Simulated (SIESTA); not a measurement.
The system is SiC (Moissanite 3C).

```
Si C
1.0
     0.00000    2.17900    2.17900
     2.17900    0.00000    2.17900
     2.17900    2.17900    0.00000
Si C
1 1
Cartesian
  0.0000 0.0000 0.0000
  3.2685 3.2685 3.2685
```

Base run:

```yaml
Program: SIESTA 5.4.2
Functional: BLYP
Potentials_or_basis: PseudoDojo 0.4 standard (PBE files)
Basis: DZP (energy shift 0.003 Ry)
Grid_cutoff: 500 Ry
Energy_shift: 0.003 Ry
k_mesh: 10 × 10 × 10
Occupations: fermi-dirac, width 0.05 eV
Spin: no spin polarisation
```

Its results: band gap on the k mesh 1.68 eV, indirect (least direct gap 4.83 eV); pressure 13.0 GPa.

Question: The run is repeated on the same cell with these changes: functional from BLYP to LDA; potentials or basis from PseudoDojo 0.4 standard (PBE files) to PseudoDojo 0.4 standard (LDA files). What comes out?

Answer: Band gap on the k mesh 1.31 eV, indirect (least direct gap 4.52 eV); pressure -2.1 GPa.

Caveats: the basis of atomic orbitals isn't converged, which shifts pressures, moduli and gaps; the potentials were made for another functional, which shifts forces and pressure (some runs).

Wall-clock times with 2 atoms in the input: LDA band structure, 36 s; BLYP band structure, 36 s. They ran on one thread of Arm Neoverse V2. This isn't a like-for-like benchmark. The hosts were shared with other jobs.
